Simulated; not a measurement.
This is a relaxation of cell and atoms with a PAW code on TiAl₂O₅ (Cmcm) from a database structure; the level of theory is PBE. The input holds the cell as the database lists it.

```yaml
crystal:
  lattice:
    - [1.796194325, -4.671664295, 0.0]
    - [1.796194325, 4.671664295, 0.0]
    - [0.0, 0.0, 9.666436]
  atoms:
    - { symbol: Ti, position: [0.31546259, 0.68453741, 0.75] }
    - { symbol: Ti, position: [0.68453741, 0.31546259, 0.25] }
    - { symbol: Al, position: [0.35944055, 0.64055945, 0.44419466] }
    - { symbol: Al, position: [0.64055945, 0.35944055, 0.55580534] }
    - { symbol: Al, position: [0.35944055, 0.64055945, 0.05580534] }
    - { symbol: Al, position: [0.64055945, 0.35944055, 0.94419466] }
    - { symbol: O, position: [0.18749833, 0.81250167, 0.56625613] }
    - { symbol: O, position: [0.81250167, 0.18749833, 0.43374387] }
    - { symbol: O, position: [0.81250167, 0.18749833, 0.06625613] }
    - { symbol: O, position: [0.18749833, 0.81250167, 0.93374387] }
    - { symbol: O, position: [0.45563447, 0.54436553, 0.61670872] }
    - { symbol: O, position: [0.54436553, 0.45563447, 0.38329128] }
    - { symbol: O, position: [0.73477262, 0.26522738, 0.75] }
    - { symbol: O, position: [0.26522738, 0.73477262, 0.25] }
    - { symbol: O, position: [0.45563447, 0.54436553, 0.88329128] }
    - { symbol: O, position: [0.54436553, 0.45563447, 0.11670872] }
kpoints:
  mp_grid: { grid: [8, 8, 4] }
hamiltonian:
  xc: pbe
scf:
  occupations: { method: fermi_dirac, width: 0.02 }
relax:
  f_tol: 0.005
  cell: {}
```

Of the 12 recorded frames of the trajectory, 10 are shown, each with fractional positions and then forces in eV/Å along x, y and z. The last, and any step after a large change of cell, is solved on a basis re-selected at its cell; pressure is positive in compression.

Step 1: energy 0.0 meV/atom from step 1, largest force component 0.253 eV/Å, pressure +5.79 GPa; a = 5.005 Å, b = 5.005 Å, c = 9.666 Å, α = 90.00°, β = 90.00°, γ = 137.94°
```
Ti 0.3155 0.6845 0.7500     0.000  -0.054   0.000
Ti 0.6845 0.3155 0.2500     0.000   0.054   0.000
Al 0.3594 0.6406 0.4442     0.000   0.051  -0.027
Al 0.6406 0.3594 0.5558     0.000  -0.051   0.027
Al 0.3594 0.6406 0.0558     0.000   0.051   0.027
Al 0.6406 0.3594 0.9442     0.000  -0.051  -0.027
O  0.1875 0.8125 0.5663     0.000   0.085   0.038
O  0.8125 0.1875 0.4337     0.000  -0.085  -0.038
O  0.8125 0.1875 0.0663     0.000  -0.085   0.038
O  0.1875 0.8125 0.9337     0.000   0.085  -0.038
O  0.4556 0.5444 0.6167     0.000   0.055   0.253
O  0.5444 0.4556 0.3833     0.000  -0.055  -0.253
O  0.7348 0.2652 0.7500     0.000  -0.021   0.000
O  0.2652 0.7348 0.2500     0.000   0.021   0.000
O  0.4556 0.5444 0.8833     0.000   0.055  -0.253
O  0.5444 0.4556 0.1167     0.000  -0.055   0.253
```

Step 2: energy -3.2 meV/atom from step 1, largest force component 0.180 eV/Å, pressure +2.72 GPa; a = 5.030 Å, b = 5.030 Å, c = 9.708 Å, α = 90.00°, β = 90.00°, γ = 137.97°
```
Ti 0.3159 0.6841 0.7500     0.000  -0.064   0.000
Ti 0.6841 0.3159 0.2500     0.000   0.064   0.000
Al 0.3595 0.6405 0.4443     0.000   0.052  -0.016
Al 0.6405 0.3595 0.5557     0.000  -0.052   0.016
Al 0.3595 0.6405 0.0557     0.000   0.052   0.016
Al 0.6405 0.3595 0.9443     0.000  -0.052  -0.016
O  0.1876 0.8124 0.5662     0.000   0.028   0.046
O  0.8124 0.1876 0.4338     0.000  -0.028  -0.046
O  0.8124 0.1876 0.0662     0.000  -0.028   0.046
O  0.1876 0.8124 0.9338     0.000   0.028  -0.046
O  0.4557 0.5443 0.6169     0.000   0.085   0.180
O  0.5443 0.4557 0.3831     0.000  -0.085  -0.180
O  0.7352 0.2648 0.7500     0.000  -0.055   0.000
O  0.2648 0.7352 0.2500     0.000   0.055   0.000
O  0.4557 0.5443 0.8831     0.000   0.085  -0.180
O  0.5443 0.4557 0.1169     0.000  -0.085   0.180
```

Step 3: energy -3.9 meV/atom from step 1, largest force component 0.041 eV/Å, pressure +0.05 GPa; a = 5.054 Å, b = 5.054 Å, c = 9.752 Å, α = 90.00°, β = 90.00°, γ = 138.02°
```
Ti 0.3166 0.6834 0.7500     0.000  -0.041   0.000
Ti 0.6834 0.3166 0.2500     0.000   0.041   0.000
Al 0.3594 0.6406 0.4444     0.000   0.019   0.000
Al 0.6406 0.3594 0.5556     0.000  -0.019   0.000
Al 0.3594 0.6406 0.0556     0.000   0.019   0.000
Al 0.6406 0.3594 0.9444     0.000  -0.019   0.000
O  0.1879 0.8121 0.5666     0.000   0.009   0.011
O  0.8121 0.1879 0.4334     0.000  -0.009  -0.011
O  0.8121 0.1879 0.0666     0.000  -0.009   0.011
O  0.1879 0.8121 0.9334     0.000   0.009  -0.011
O  0.4557 0.5443 0.6172     0.000   0.018   0.020
O  0.5443 0.4557 0.3828     0.000  -0.018  -0.020
O  0.7365 0.2635 0.7500     0.000  -0.029   0.000
O  0.2635 0.7365 0.2500     0.000   0.029   0.000
O  0.4557 0.5443 0.8828     0.000   0.018  -0.020
O  0.5443 0.4557 0.1172     0.000  -0.018   0.020
```

Step 4: energy -3.9 meV/atom from step 1, largest force component 0.030 eV/Å, pressure -0.06 GPa; a = 5.057 Å, b = 5.057 Å, c = 9.756 Å, α = 90.00°, β = 90.00°, γ = 138.05°
```
Ti 0.3170 0.6830 0.7500     0.000  -0.030   0.000
Ti 0.6830 0.3170 0.2500     0.000   0.030   0.000
Al 0.3593 0.6407 0.4444     0.000   0.008   0.002
Al 0.6407 0.3593 0.5556     0.000  -0.008  -0.002
Al 0.3593 0.6407 0.0556     0.000   0.008  -0.002
Al 0.6407 0.3593 0.9444     0.000  -0.008   0.002
O  0.1880 0.8120 0.5668     0.000   0.007  -0.002
O  0.8120 0.1880 0.4332     0.000  -0.007   0.002
O  0.8120 0.1880 0.0668     0.000  -0.007  -0.002
O  0.1880 0.8120 0.9332     0.000   0.007   0.002
O  0.4558 0.5442 0.6172     0.000   0.009   0.007
O  0.5442 0.4558 0.3828     0.000  -0.009  -0.007
O  0.7370 0.2630 0.7500     0.000  -0.014   0.000
O  0.2630 0.7370 0.2500     0.000   0.014   0.000
O  0.4558 0.5442 0.8828     0.000   0.009  -0.007
O  0.5442 0.4558 0.1172     0.000  -0.009   0.007
```

Step 5: energy -3.9 meV/atom from step 1, largest force component 0.034 eV/Å, pressure +0.02 GPa; a = 5.053 Å, b = 5.053 Å, c = 9.769 Å, α = 90.00°, β = 90.00°, γ = 138.05°
```
Ti 0.3178 0.6822 0.7500     0.000   0.034   0.000
Ti 0.6822 0.3178 0.2500     0.000  -0.034   0.000
Al 0.3591 0.6409 0.4445     0.000   0.015   0.001
Al 0.6409 0.3591 0.5555     0.000  -0.015  -0.001
Al 0.3591 0.6409 0.0555     0.000   0.015  -0.001
Al 0.6409 0.3591 0.9445     0.000  -0.015   0.001
O  0.1879 0.8121 0.5665     0.000  -0.009   0.017
O  0.8121 0.1879 0.4335     0.000   0.009  -0.017
O  0.8121 0.1879 0.0665     0.000   0.009   0.017
O  0.1879 0.8121 0.9335     0.000  -0.009  -0.017
O  0.4560 0.5440 0.6172     0.000  -0.008  -0.013
O  0.5440 0.4560 0.3828     0.000   0.008   0.013
O  0.7378 0.2622 0.7500     0.000   0.007   0.000
O  0.2622 0.7378 0.2500     0.000  -0.007   0.000
O  0.4560 0.5440 0.8828     0.000  -0.008   0.013
O  0.5440 0.4560 0.1172     0.000   0.008  -0.013
```

Step 8: energy -3.9 meV/atom from step 1, largest force component 0.001 eV/Å, pressure 0.00 GPa; a = 5.056 Å, b = 5.056 Å, c = 9.766 Å, α = 90.00°, β = 90.00°, γ = 138.08°
```
Ti 0.3176 0.6824 0.7500     0.000   0.000   0.000
Ti 0.6824 0.3176 0.2500     0.000   0.000   0.000
Al 0.3591 0.6409 0.4445     0.000  -0.001   0.000
Al 0.6409 0.3591 0.5555     0.000   0.001   0.000
Al 0.3591 0.6409 0.0555     0.000  -0.001   0.000
Al 0.6409 0.3591 0.9445     0.000   0.001   0.000
O  0.1880 0.8120 0.5667     0.000   0.000   0.000
O  0.8120 0.1880 0.4333     0.000   0.000   0.000
O  0.8120 0.1880 0.0667     0.000   0.000   0.000
O  0.1880 0.8120 0.9333     0.000   0.000   0.000
O  0.4560 0.5440 0.6172     0.000   0.000   0.000
O  0.5440 0.4560 0.3828     0.000   0.000   0.000
O  0.7375 0.2625 0.7500     0.000   0.000   0.000
O  0.2625 0.7375 0.2500     0.000   0.000   0.000
O  0.4560 0.5440 0.8828     0.000   0.000   0.000
O  0.5440 0.4560 0.1172     0.000   0.000   0.000
```

Step 9: energy -5.5 meV/atom from step 1, largest force component 0.001 eV/Å, pressure +0.27 GPa; a = 5.056 Å, b = 5.056 Å, c = 9.766 Å, α = 90.00°, β = 90.00°, γ = 138.08°
```
Ti 0.3176 0.6824 0.7500     0.000   0.001   0.000
Ti 0.6824 0.3176 0.2500     0.000  -0.001   0.000
Al 0.3591 0.6409 0.4445     0.000   0.000   0.000
Al 0.6409 0.3591 0.5555     0.000   0.000   0.000
Al 0.3591 0.6409 0.0555     0.000   0.000   0.000
Al 0.6409 0.3591 0.9445     0.000   0.000   0.000
O  0.1880 0.8120 0.5667     0.000   0.000   0.000
O  0.8120 0.1880 0.4333     0.000   0.000   0.000
O  0.8120 0.1880 0.0667     0.000   0.000   0.000
O  0.1880 0.8120 0.9333     0.000   0.000   0.000
O  0.4560 0.5440 0.6172     0.000   0.000   0.000
O  0.5440 0.4560 0.3828     0.000   0.000   0.000
O  0.7375 0.2625 0.7500     0.000   0.000   0.000
O  0.2625 0.7375 0.2500     0.000   0.000   0.000
O  0.4560 0.5440 0.8828     0.000   0.000   0.000
O  0.5440 0.4560 0.1172     0.000   0.000   0.000
```

Step 10: energy -5.4 meV/atom from step 1, largest force component 0.019 eV/Å, pressure -0.25 GPa; a = 5.060 Å, b = 5.060 Å, c = 9.778 Å, α = 90.00°, β = 90.00°, γ = 138.09°
```
Ti 0.3177 0.6823 0.7500     0.000  -0.017   0.000
Ti 0.6823 0.3177 0.2500     0.000   0.017   0.000
Al 0.3591 0.6409 0.4445     0.000   0.000   0.004
Al 0.6409 0.3591 0.5555     0.000   0.000  -0.004
Al 0.3591 0.6409 0.0555     0.000   0.000  -0.004
Al 0.6409 0.3591 0.9445     0.000   0.000   0.004
O  0.1881 0.8119 0.5667     0.000  -0.008   0.010
O  0.8119 0.1881 0.4333     0.000   0.008  -0.010
O  0.8119 0.1881 0.0667     0.000   0.008   0.010
O  0.1881 0.8119 0.9333     0.000  -0.008  -0.010
O  0.4560 0.5440 0.6171     0.000   0.017   0.019
O  0.5440 0.4560 0.3829     0.000  -0.017  -0.019
O  0.7376 0.2624 0.7500     0.000  -0.012   0.000
O  0.2624 0.7376 0.2500     0.000   0.012   0.000
O  0.4560 0.5440 0.8829     0.000   0.017  -0.019
O  0.5440 0.4560 0.1171     0.000  -0.017   0.019
```

Step 11: energy -5.4 meV/atom from step 1, largest force component 0.001 eV/Å, pressure 0.00 GPa; a = 5.058 Å, b = 5.058 Å, c = 9.773 Å, α = 90.00°, β = 90.00°, γ = 138.09°
```
Ti 0.3177 0.6823 0.7500     0.000   0.001   0.000
Ti 0.6823 0.3177 0.2500     0.000  -0.001   0.000
Al 0.3591 0.6409 0.4445     0.000   0.000   0.000
Al 0.6409 0.3591 0.5555     0.000   0.000   0.000
Al 0.3591 0.6409 0.0555     0.000   0.000   0.000
Al 0.6409 0.3591 0.9445     0.000   0.000   0.000
O  0.1881 0.8119 0.5668     0.000   0.000  -0.001
O  0.8119 0.1881 0.4332     0.000   0.000   0.001
O  0.8119 0.1881 0.0668     0.000   0.000  -0.001
O  0.1881 0.8119 0.9332     0.000   0.000   0.001
O  0.4560 0.5440 0.6172     0.000  -0.001  -0.001
O  0.5440 0.4560 0.3828     0.000   0.001   0.001
O  0.7377 0.2623 0.7500     0.000   0.000   0.000
O  0.2623 0.7377 0.2500     0.000   0.000   0.000
O  0.4560 0.5440 0.8828     0.000  -0.001   0.001
O  0.5440 0.4560 0.1172     0.000   0.001  -0.001
```

Step 12: energy -5.5 meV/atom from step 1, largest force component 0.001 eV/Å, pressure 0.00 GPa; a = 5.058 Å, b = 5.058 Å, c = 9.773 Å, α = 90.00°, β = 90.00°, γ = 138.09°
```
Ti 0.3177 0.6823 0.7500     0.000   0.001   0.000
Ti 0.6823 0.3177 0.2500     0.000  -0.001   0.000
Al 0.3591 0.6409 0.4445     0.000   0.000  -0.001
Al 0.6409 0.3591 0.5555     0.000   0.000   0.001
Al 0.3591 0.6409 0.0555     0.000   0.000   0.001
Al 0.6409 0.3591 0.9445     0.000   0.000  -0.001
O  0.1881 0.8119 0.5668     0.000   0.000  -0.001
O  0.8119 0.1881 0.4332     0.000   0.000   0.001
O  0.8119 0.1881 0.0668     0.000   0.000  -0.001
O  0.1881 0.8119 0.9332     0.000   0.000   0.001
O  0.4560 0.5440 0.6172     0.000  -0.001  -0.001
O  0.5440 0.4560 0.3828     0.000   0.001   0.001
O  0.7377 0.2623 0.7500     0.000   0.000   0.000
O  0.2623 0.7377 0.2500     0.000   0.000   0.000
O  0.4560 0.5440 0.8828     0.000  -0.001   0.001
O  0.5440 0.4560 0.1172     0.000   0.001  -0.001
```

In 10 steps the volume changed by +3.0 %; between the first SCF and the last, each on a basis chosen for its cell, the energy fell by 5.5 meV an atom. At the end: the symmetry is Cmcm (No. 63, orthorhombic); conventional cell a = 3.618 Å, b = 9.448 Å, c = 9.773 Å, 10.44 Å³ an atom. Ti is surrounded by 6 O at 1.84–2.17 Å; Al is surrounded by 6 O at 1.85–2.11 Å; O is surrounded by 3 Al at 1.87–2.01 Å and 1 Ti at 2.17 Å; O is surrounded by 1 Ti at 1.84 Å and 2 Al at 1.85–1.92 Å; O is surrounded by 2 Ti at 1.96 Å and 2 Al at 2.11 Å.

It took 29 s on 1 × NVIDIA H100 80GB HBM3 with 2 threads of AMD EPYC 7R13 Processor (Zen 3), with other jobs on the host, load about 0.8 per core; peak host memory 1.2 GiB.

No spin polarisation and no zero-point or thermal motion.
